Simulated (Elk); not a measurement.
## Bands of HoIr

```
Ho Ir
1.0
     3.38300    0.00000    0.00000
     0.00000    3.38300    0.00000
     0.00000    0.00000    3.38300
Ho Ir
1 1
Direct
  0.00000 0.00000 0.00000
  0.50000 0.50000 0.50000
```

Atoms are numbered in the order listed.

The geometry is COD entry 2310186, unchecked; take it as a test cell.

Where the f shell is localised, expect the real compound to differ from this run without U.

Runs of this kind can end on a higher state of the open shell or of the magnetic order, so this needn't be the ground state of the method.

Spin–orbit coupling is left out, though it moves levels of the heavy atoms by tenths of an eV or more.

Method: DFT, PBE, all-electron APW+lo, Dirac cores, scalar-relativistic bands (Elk 11.2.3 with local patches).

Settings: a Γ-centred 9×9×9 k mesh, Fermi–Dirac smearing of 0.0544 eV, R·Kmax = 8 on the mean sphere radius, lmax = 10, spin-polarised from start moments Ho1 up, ending with a cell moment of 3.93 μB; no run of a second program bears this one out, and levels, gaps and moments can depend on Elk's basis and start.

Points in fractions of the reciprocal vectors of this cell: Γ (0, 0, 0), X (0, 0.5, 0), M (0.5, 0.5, 0), R (0.5, 0.5, 0.5). The path runs Γ–X–M–Γ–R–X–R–M. Energies are in eV from the Fermi level; (×n) counts levels within 4 meV of each other, which need not be degenerate by symmetry.

Question: Metal or insulator at this level of theory?

Answer: No gap opens: metallic or semimetallic.

Question: Tabulate bands 19 to 26 of the spin-down channel, counted from the lowest band of the run, along the path.

Answer: 
```json
{"k (1/Å)": "0.00", "point": "Γ", "band 19": "-1.35", "band 20": "-1.35", "band 21": "-0.14", "band 22": "-0.13", "band 23": "-0.13", "band 24": "-0.04", "band 25": "-0.03", "band 26": "-0.02"}
{"k (1/Å)": "0.15", "point": "", "band 19": "-1.38", "band 20": "-1.34", "band 21": "-0.13", "band 22": "-0.12", "band 23": "-0.12", "band 24": "-0.04", "band 25": "-0.02", "band 26": "-0.01"}
{"k (1/Å)": "0.31", "point": "", "band 19": "-1.47", "band 20": "-1.34", "band 21": "-0.11", "band 22": "-0.09", "band 23": "-0.09", "band 24": "-0.07", "band 25": "0.04", "band 26": "0.05"}
{"k (1/Å)": "0.46", "point": "", "band 19": "-1.58", "band 20": "-1.33", "band 21": "-0.13", "band 22": "-0.07", "band 23": "-0.06", "band 24": "-0.05", "band 25": "0.12", "band 26": "0.13"}
{"k (1/Å)": "0.62", "point": "", "band 19": "-1.67", "band 20": "-1.32", "band 21": "-0.19", "band 22": "-0.02", "band 23": "-0.02", "band 24": "0.00", "band 25": "0.20", "band 26": "0.21"}
{"k (1/Å)": "0.77", "point": "", "band 19": "-1.72", "band 20": "-1.31", "band 21": "-0.29", "band 22": "0.00", "band 23": "0.00", "band 24": "0.09", "band 25": "0.26", "band 26": "0.27"}
{"k (1/Å)": "0.93", "point": "X", "band 19": "-1.74", "band 20": "-1.30", "band 21": "-0.39", "band 22": "0.02", "band 23": "0.02", "band 24": "0.15", "band 25": "0.29", "band 26": "0.31"}
{"k (1/Å)": "1.08", "point": "", "band 19": "-1.45", "band 20": "-1.41", "band 21": "-0.39", "band 22": "0.02", "band 23": "0.02", "band 24": "0.14", "band 25": "0.21", "band 26": "0.27"}
{"k (1/Å)": "1.24", "point": "", "band 19": "-1.66", "band 20": "-0.87", "band 21": "-0.36", "band 22": "0.02", "band 23": "0.04", "band 24": "0.12", "band 25": "0.14", "band 26": "0.22"}
{"k (1/Å)": "1.39", "point": "", "band 19": "-1.98", "band 20": "-0.38", "band 21": "-0.31", "band 22": "0.00", "band 23": "0.02", "band 24": "0.10", "band 25": "0.14", "band 26": "0.17"}
{"k (1/Å)": "1.55", "point": "", "band 19": "-1.39", "band 20": "-0.25", "band 21": "-0.24", "band 22": "-0.04", "band 23": "0.02", "band 24": "0.07", "band 25": "0.09", "band 26": "0.13"}
{"k (1/Å)": "1.70", "point": "", "band 19": "-0.60", "band 20": "-0.23", "band 21": "-0.16", "band 22": "-0.05", "band 23": "0.01", "band 24": "0.04", "band 25": "0.06", "band 26": "0.10"}
{"k (1/Å)": "1.86", "point": "M", "band 19": "-0.23", "band 20": "-0.22", "band 21": "-0.06", "band 22": "-0.06", "band 23": "-0.04", "band 24": "0.00", "band 25": "0.04", "band 26": "0.10"}
{"k (1/Å)": "2.01", "point": "", "band 19": "-0.48", "band 20": "-0.39", "band 21": "-0.13", "band 22": "-0.05", "band 23": "0.01", "band 24": "0.04", "band 25": "0.05", "band 26": "0.10"}
{"k (1/Å)": "2.17", "point": "", "band 19": "-1.05", "band 20": "-0.92", "band 21": "-0.13", "band 22": "-0.05", "band 23": "0.01", "band 24": "0.05", "band 25": "0.07", "band 26": "0.15"}
{"k (1/Å)": "2.32", "point": "", "band 19": "-1.72", "band 20": "-1.57", "band 21": "-0.13", "band 22": "-0.05", "band 23": "0.01", "band 24": "0.04", "band 25": "0.05", "band 26": "0.18"}
{"k (1/Å)": "2.48", "point": "", "band 19": "-1.86", "band 20": "-1.60", "band 21": "-0.12", "band 22": "-0.07", "band 23": "0.00", "band 24": "0.02", "band 25": "0.04", "band 26": "0.16"}
{"k (1/Å)": "2.63", "point": "", "band 19": "-1.75", "band 20": "-1.40", "band 21": "-0.11", "band 22": "-0.08", "band 23": "-0.02", "band 24": "-0.01", "band 25": "0.03", "band 26": "0.11"}
{"k (1/Å)": "2.78", "point": "", "band 19": "-1.57", "band 20": "-1.32", "band 21": "-0.11", "band 22": "-0.09", "band 23": "-0.06", "band 24": "-0.03", "band 25": "0.02", "band 26": "0.05"}
{"k (1/Å)": "2.94", "point": "", "band 19": "-1.43", "band 20": "-1.32", "band 21": "-0.12", "band 22": "-0.10", "band 23": "-0.10", "band 24": "-0.03", "band 25": "-0.01", "band 26": "0.00"}
{"k (1/Å)": "3.09", "point": "", "band 19": "-1.36", "band 20": "-1.34", "band 21": "-0.13", "band 22": "-0.13", "band 23": "-0.13", "band 24": "-0.03", "band 25": "-0.03", "band 26": "-0.02"}
{"k (1/Å)": "3.17", "point": "Γ", "band 19": "-1.35", "band 20": "-1.35", "band 21": "-0.14", "band 22": "-0.13", "band 23": "-0.13", "band 24": "-0.04", "band 25": "-0.03", "band 26": "-0.02"}
{"k (1/Å)": "3.25", "point": "", "band 19": "-1.36", "band 20": "-1.34", "band 21": "-0.13", "band 22": "-0.13", "band 23": "-0.13", "band 24": "-0.03", "band 25": "-0.03", "band 26": "-0.02"}
{"k (1/Å)": "3.40", "point": "", "band 19": "-1.44", "band 20": "-1.31", "band 21": "-0.12", "band 22": "-0.11", "band 23": "-0.09", "band 24": "-0.02", "band 25": "-0.01", "band 26": "-0.01"}
{"k (1/Å)": "3.55", "point": "", "band 19": "-1.60", "band 20": "-1.36", "band 21": "-0.11", "band 22": "-0.09", "band 23": "-0.07", "band 24": "-0.02", "band 25": "0.01", "band 26": "0.03"}
{"k (1/Å)": "3.71", "point": "", "band 19": "-1.80", "band 20": "-1.60", "band 21": "-0.10", "band 22": "-0.08", "band 23": "-0.06", "band 24": "-0.03", "band 25": "0.05", "band 26": "0.07"}
{"k (1/Å)": "3.86", "point": "", "band 19": "-1.98", "band 20": "-1.98", "band 21": "-0.09", "band 22": "-0.08", "band 23": "-0.06", "band 24": "-0.03", "band 25": "0.07", "band 26": "0.09"}
{"k (1/Å)": "4.01", "point": "", "band 19": "-2.08", "band 20": "-2.08", "band 21": "-0.07", "band 22": "-0.07", "band 23": "-0.05", "band 24": "-0.03", "band 25": "0.07", "band 26": "0.08"}
{"k (1/Å)": "4.17", "point": "", "band 19": "-1.92", "band 20": "-1.92", "band 21": "-0.07", "band 22": "-0.06", "band 23": "-0.04", "band 24": "-0.02", "band 25": "0.05", "band 26": "0.06"}
{"k (1/Å)": "4.32", "point": "", "band 19": "-1.59", "band 20": "-1.59", "band 21": "-0.06", "band 22": "-0.06", "band 23": "-0.03", "band 24": "-0.02", "band 25": "0.02", "band 26": "0.03"}
{"k (1/Å)": "4.47", "point": "", "band 19": "-1.25", "band 20": "-1.24", "band 21": "-0.05", "band 22": "-0.05", "band 23": "-0.03", "band 24": "-0.03", "band 25": "-0.01", "band 26": "0.01"}
{"k (1/Å)": "4.63", "point": "", "band 19": "-0.88", "band 20": "-0.88", "band 21": "-0.14", "band 22": "-0.05", "band 23": "-0.05", "band 24": "-0.04", "band 25": "-0.01", "band 26": "0.00"}
{"k (1/Å)": "4.78", "point": "R", "band 19": "-0.61", "band 20": "-0.61", "band 21": "-0.35", "band 22": "-0.05", "band 23": "-0.05", "band 24": "-0.04", "band 25": "-0.01", "band 26": "-0.01"}
{"k (1/Å)": "4.93", "point": "", "band 19": "-1.02", "band 20": "-0.48", "band 21": "-0.23", "band 22": "-0.05", "band 23": "-0.05", "band 24": "-0.04", "band 25": "-0.01", "band 26": "0.00"}
{"k (1/Å)": "5.09", "point": "", "band 19": "-1.55", "band 20": "-0.31", "band 21": "-0.19", "band 22": "-0.06", "band 23": "-0.05", "band 24": "-0.03", "band 25": "-0.01", "band 26": "0.01"}
{"k (1/Å)": "5.24", "point": "", "band 19": "-1.79", "band 20": "-0.28", "band 21": "-0.20", "band 22": "-0.04", "band 23": "-0.04", "band 24": "-0.01", "band 25": "-0.01", "band 26": "0.02"}
{"k (1/Å)": "5.40", "point": "", "band 19": "-1.88", "band 20": "-0.34", "band 21": "-0.24", "band 22": "-0.04", "band 23": "-0.01", "band 24": "0.01", "band 25": "0.03", "band 26": "0.05"}
{"k (1/Å)": "5.55", "point": "", "band 19": "-1.86", "band 20": "-0.48", "band 21": "-0.29", "band 22": "-0.02", "band 23": "0.01", "band 24": "0.07", "band 25": "0.08", "band 26": "0.08"}
{"k (1/Å)": "5.71", "point": "", "band 19": "-1.72", "band 20": "-0.79", "band 21": "-0.34", "band 22": "0.00", "band 23": "0.05", "band 24": "0.08", "band 25": "0.11", "band 26": "0.19"}
{"k (1/Å)": "5.86", "point": "", "band 19": "-1.50", "band 20": "-1.24", "band 21": "-0.38", "band 22": "0.01", "band 23": "0.04", "band 24": "0.13", "band 25": "0.15", "band 26": "0.26"}
{"k (1/Å)": "6.02", "point": "", "band 19": "-1.66", "band 20": "-1.34", "band 21": "-0.39", "band 22": "0.01", "band 23": "0.01", "band 24": "0.14", "band 25": "0.27", "band 26": "0.28"}
{"k (1/Å)": "6.09", "point": "X", "band 19": "-1.74", "band 20": "-1.30", "band 21": "-0.39", "band 22": "0.02", "band 23": "0.02", "band 24": "0.15", "band 25": "0.29", "band 26": "0.31"}
{"k (1/Å)": "7.41", "point": "R", "band 19": "-0.61", "band 20": "-0.61", "band 21": "-0.35", "band 22": "-0.05", "band 23": "-0.05", "band 24": "-0.04", "band 25": "-0.01", "band 26": "-0.01"}
{"k (1/Å)": "7.55", "point": "", "band 19": "-0.48", "band 20": "-0.48", "band 21": "-0.28", "band 22": "-0.05", "band 23": "-0.04", "band 24": "-0.04", "band 25": "-0.01", "band 26": "0.02"}
{"k (1/Å)": "7.69", "point": "", "band 19": "-0.28", "band 20": "-0.27", "band 21": "-0.25", "band 22": "-0.05", "band 23": "-0.04", "band 24": "-0.02", "band 25": "0.00", "band 26": "0.01"}
{"k (1/Å)": "7.83", "point": "", "band 19": "-0.22", "band 20": "-0.21", "band 21": "-0.20", "band 22": "-0.05", "band 23": "-0.05", "band 24": "-0.01", "band 25": "0.00", "band 26": "0.00"}
{"k (1/Å)": "7.98", "point": "", "band 19": "-0.21", "band 20": "-0.20", "band 21": "-0.13", "band 22": "-0.05", "band 23": "-0.05", "band 24": "-0.02", "band 25": "0.01", "band 26": "0.04"}
{"k (1/Å)": "8.12", "point": "", "band 19": "-0.22", "band 20": "-0.21", "band 21": "-0.06", "band 22": "-0.06", "band 23": "-0.06", "band 24": "-0.04", "band 25": "0.02", "band 26": "0.07"}
{"k (1/Å)": "8.26", "point": "", "band 19": "-0.23", "band 20": "-0.22", "band 21": "-0.06", "band 22": "-0.06", "band 23": "-0.04", "band 24": "0.00", "band 25": "0.03", "band 26": "0.10"}
{"k (1/Å)": "8.33", "point": "M", "band 19": "-0.23", "band 20": "-0.22", "band 21": "-0.06", "band 22": "-0.06", "band 23": "-0.04", "band 24": "0.00", "band 25": "0.04", "band 26": "0.10"}
```

A run of the Elk calculation behind this (2 atoms in its input) took 5.6 min of wall time on one thread of Intel Xeon 6975P-C (Granite Rapids). Command: `OMP_NUM_THREADS=1 elk`. The host was shared, so the time is rough.
